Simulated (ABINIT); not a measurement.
# SnS (F-43m) in ABINIT: settings compared, part 2 of 2

ABINIT 10.8.3 (patched build).

**3. Equation of state, PBEsol**

File run.abi:

```
# Datasets: one volume each
ndtset 7
getwfk -1
scalecart1 3*0.9795861087
scalecart2 3*0.9864848297
scalecart3 3*0.9932883884
scalecart4 3*1.0000000000
scalecart5 3*1.0066227096
scalecart6 3*1.0131594038
scalecart7 3*1.0196128224

# Pseudopotentials
pp_dirpath "./"
pseudos "Sn.GGA_PBE-JTH.xml, S.GGA_PBE-JTH.xml"

# Structure
acell 8.7260146589 8.7260146589 8.7260146589
rprim
     0.0000000000     0.7071067812     0.7071067812
     0.7071067812     0.0000000000     0.7071067812
     0.7071067812     0.7071067812     0.0000000000
ntypat 2
znucl 50 16
natom 2
typat 1 2
xred
     0.0000000000     0.0000000000     0.0000000000
     0.2500000000     0.2500000000     0.2500000000

# Plane-wave basis
ecut 598.650497 eV
pawecutdg 44.0
pawxcdev 0

# k points
kptopt 1
ngkpt 7 7 7
nshiftk 1
shiftk 0.0 0.0 0.0

# Exchange and correlation
ixc -116133

# Bands and occupations
nband 14
occopt 3
tsmear 0.05 eV

# SCF cycle
nstep 100
tolvrs 1.0e-9

# Output
iomode 3
prtwf 1
prtden 0
prteig 0
prtebands 0
enunit 2
```

Potentials or basis: JTH PAW PBE v2.0.

Launch:

```console
$ abinit run.abi > log 2>&1
```

run.abo:

```text
.Version 10.8.3 of ABINIT
 DATASET    1 : space group F-4 3 m (#216); Bravais cF (face-center cubic)
================================================================================
 Values of the parameters that define the memory need for DATASET  1.
     intxc =       0    ionmov =       0      iscf =      17    lmnmax =      18
     lnmax =       6     mgfft =      40  mpssoang =       3    mqgrid =    3001
     natom =       2  nloc_mem =       2    nspden =       1   nspinor =       1
    nsppol =       1      nsym =      24    n1xccc =       1    ntypat =       2
    occopt =       3   xclevel =       2
       mpw =        2197          nfft =       64000          nkpt =          20
 PAW method is used; the additional fine FFT grid is defined by:
   mgfftf=        54    nfftf =    157464
================================================================================
================================================================================
[... 71 lines left out ...]
 DATASET    7 : space group F-4 3 m (#216); Bravais cF (face-center cubic)
================================================================================
 Values of the parameters that define the memory need for DATASET  7.
     intxc =       0    ionmov =       0      iscf =      17    lmnmax =      18
     lnmax =       6     mgfft =      40  mpssoang =       3    mqgrid =    3001
     natom =       2  nloc_mem =       2    nspden =       1   nspinor =       1
    nsppol =       1      nsym =      24    n1xccc =       1    ntypat =       2
    occopt =       3   xclevel =       2
       mpw =        2473          nfft =       64000          nkpt =          20
 PAW method is used; the additional fine FFT grid is defined by:
   mgfftf=        54    nfftf =    157464
================================================================================
================================================================================

--------------------------------------------------------------------------------
------------- Echo of variables that govern the present computation ------------
--------------------------------------------------------------------------------
 -outvars: echo values of preprocessed input variables --------
            acell      8.7260146589E+00  8.7260146589E+00  8.7260146589E+00 Bohr
              amu      1.18710000E+02  3.20660000E+01
             ecut      2.20000000E+01 Hartree
           enunit           2
           getwfk          -1
              ixc     -116133
           jdtset        1    2    3    4    5    6    7
         kptrlatt        7    0    0      0    7    0      0    0    7
          kptrlen1     5.98351792E+01
          kptrlen2     6.02565676E+01
          kptrlen3     6.06721433E+01
          kptrlen4     6.10821026E+01
          kptrlen5     6.14866316E+01
          kptrlen6     6.18859067E+01
          kptrlen7     6.22800950E+01
            natom           2
            nband          14
           ndtset           7
            ngfft          40      40      40
          ngfftdg          54      54      54
             nkpt          20
            nstep         100
             nsym          24
           ntypat           2
           occopt           3
        pawecutdg      4.40000000E+01 Hartree
         pawxcdev           0
           prtden           0
        prtebands           0
           prteig           0
            rprim1     0.0000000000E+00  6.9267198023E-01  6.9267198023E-01
                       6.9267198023E-01  0.0000000000E+00  6.9267198023E-01
                       6.9267198023E-01  6.9267198023E-01  0.0000000000E+00
            rprim2     0.0000000000E+00  6.9755011263E-01  6.9755011263E-01
[... 47 lines left out ...]
                       3.1257103046E+00  3.1257103046E+00  3.1257103046E+00
            xcart7     0.0000000000E+00  0.0000000000E+00  0.0000000000E+00
                       3.1456198242E+00  3.1456198242E+00  3.1456198242E+00
             xred      0.0000000000E+00  0.0000000000E+00  0.0000000000E+00
                       2.5000000000E-01  2.5000000000E-01  2.5000000000E-01
            znucl       50.00000   16.00000

================================================================================

 chkinp: Checking input parameters for consistency, jdtset=   1.

 chkinp: Checking input parameters for consistency, jdtset=   2.
[... 31 lines left out ...]
 getcut: wavevector=  0.0000  0.0000  0.0000  ngfft=  40  40  40
         ecut(hartree)=     22.000   => boxcut(ratio)=   2.21628

 getcut : COMMENT -
  Note that boxcut > 2.2 ; recall that boxcut=Gcut(box)/Gcut(sphere) = 2
  is sufficient for exact treatment of convolution.
  Such a large boxcut is a waste : you could raise ecut
  e.g. ecut=   27.015476 Hartrees makes boxcut=2

 Fine grid specifications (used for densities):

 getcut: wavevector=  0.0000  0.0000  0.0000  ngfft=  54  54  54
         ecut(hartree)=     44.000   => boxcut(ratio)=   2.11638

--- Pseudopotential description ------------------------------------------------
- pspini: atom type   1  psp file is ./Sn.GGA_PBE-JTH.xml
 Pseudopotential format is: paw10
 basis_size (lnmax)=  6 (lmn_size= 18), orbitals=   0   0   1   1   2   2
 Spheres core radius: rc_sph= 2.51086398
 Shapefunction is BESSEL type: shapef(r,l)=aa(1,l)*jl(q(1,l)*r)+aa(2,l)*jl(q(2,l)*r)
 Radius for shape functions =  1.40702157
 Compensation charge density is not taken into account in XC energy/potential

- pspini: atom type   2  psp file is ./S.GGA_PBE-JTH.xml
 Pseudopotential format is: paw10
 basis_size (lnmax)=  4 (lmn_size=  8), orbitals=   0   0   1   1
 Spheres core radius: rc_sph= 1.90380259
 Shapefunction is SIN type: shapef(r)=[sin(pi*r/rshp)/(pi*r/rshp)]**2
 Radius for shape functions =  1.40128485
 Compensation charge density is not taken into account in XC energy/potential

   5.79122840E+02                                ecore*ucvol(ha*bohr**3)
--------------------------------------------------------------------------------

[... 178 lines left out ...]
 getcut: wavevector=  0.0000  0.0000  0.0000  ngfft=  40  40  40
         ecut(hartree)=     22.000   => boxcut(ratio)=   2.20078

 getcut : COMMENT -
  Note that boxcut > 2.2 ; recall that boxcut=Gcut(box)/Gcut(sphere) = 2
  is sufficient for exact treatment of convolution.
  Such a large boxcut is a waste : you could raise ecut
  e.g. ecut=   26.638946 Hartrees makes boxcut=2

 Fine grid specifications (used for densities):

 getcut: wavevector=  0.0000  0.0000  0.0000  ngfft=  54  54  54
         ecut(hartree)=     44.000   => boxcut(ratio)=   2.10157
--------------------------------------------------------------------------------
[... 1087 lines left out ...]
-Cartesian components of stress tensor (GPa)         [Pressure= -3.3993E+00 GPa]
- sigma(1 1)=  3.39932374E+00  sigma(3 2)=  0.00000000E+00
- sigma(2 2)=  3.39932374E+00  sigma(3 1)=  0.00000000E+00
- sigma(3 3)=  3.39932374E+00  sigma(2 1)=  0.00000000E+00

== END DATASET(S) ==============================================================
================================================================================

 -outvars: echo values of variables after computation  --------
            acell      8.7260146589E+00  8.7260146589E+00  8.7260146589E+00 Bohr
           etotal1    -8.0025739450E+01
           etotal2    -8.0025719653E+01
           etotal3    -8.0025471859E+01
           etotal4    -8.0025013339E+01
           etotal5    -8.0024355179E+01
           etotal6    -8.0023515661E+01
           etotal7    -8.0022512214E+01
            fcart1     2.7842972254E-29 -5.5685944507E-30 -1.6705783352E-29
                      -2.7842972254E-29  5.5685944507E-30  1.6705783352E-29
            fcart2     2.2118607827E-29  3.2028428416E-46 -2.2118607827E-29
                      -2.2118607827E-29 -3.2028428416E-46  2.2118607827E-29
            fcart3    -9.9538447964E-30 -1.4072677126E-29  3.3980366719E-29
                       9.9538447964E-30  1.4072677126E-29 -3.3980366719E-29
            fcart4    -1.3637294422E-29 -1.3637294422E-29  4.0911883267E-29
                       1.3637294422E-29  1.3637294422E-29 -4.0911883267E-29
            fcart5    -1.0838058226E-29 -1.0838058226E-29  3.2514174677E-29
                       1.0838058226E-29  1.0838058226E-29 -3.2514174677E-29
[... 38 lines left out ...]
                       0.0000000000E+00  0.0000000000E+00  0.0000000000E+00
           xangst1     0.0000000000E+00  0.0000000000E+00  0.0000000000E+00
                       1.5992438720E+00  1.5992438720E+00  1.5992438720E+00
           xangst2     0.0000000000E+00  0.0000000000E+00  0.0000000000E+00
                       1.6105065239E+00  1.6105065239E+00  1.6105065239E+00
           xangst3     0.0000000000E+00  0.0000000000E+00  0.0000000000E+00
                       1.6216138165E+00  1.6216138165E+00  1.6216138165E+00
           xangst4     0.0000000000E+00  0.0000000000E+00  0.0000000000E+00
                       1.6325709989E+00  1.6325709989E+00  1.6325709989E+00
           xangst5     0.0000000000E+00  0.0000000000E+00  0.0000000000E+00
                       1.6433830426E+00  1.6433830426E+00  1.6433830426E+00
           xangst6     0.0000000000E+00  0.0000000000E+00  0.0000000000E+00
                       1.6540546599E+00  1.6540546599E+00  1.6540546599E+00
           xangst7     0.0000000000E+00  0.0000000000E+00  0.0000000000E+00
                       1.6645903240E+00  1.6645903240E+00  1.6645903240E+00
             xred      0.0000000000E+00  0.0000000000E+00  0.0000000000E+00
                       2.5000000000E-01  2.5000000000E-01  2.5000000000E-01
 Calculation completed.
```

Run time: 6 min. Hardware: 1 thread of AMD EPYC, shared host; peak memory 0.17 GiB.

What came out:

| Property | Result |
| --- | --- |
| Equilibrium volume | 33.01 Å³/atom (rough: see the caveat) |
| Bulk modulus | 36 GPa (rough) |

Energy against volume, from the lowest point:
```tsv
volume (Å³/atom)	energy (meV/atom)
32.722	0.00
33.418	0.27
34.114	3.64
34.810	9.88
35.506	18.83
36.203	30.26
36.899	43.91
```

Caveat: pressures at fixed basis lie under the slope of the energies; the fit is doubtful: noisy points or a state that changes with volume; the PAW data sets were made with another functional, which shifts forces and pressure a little.
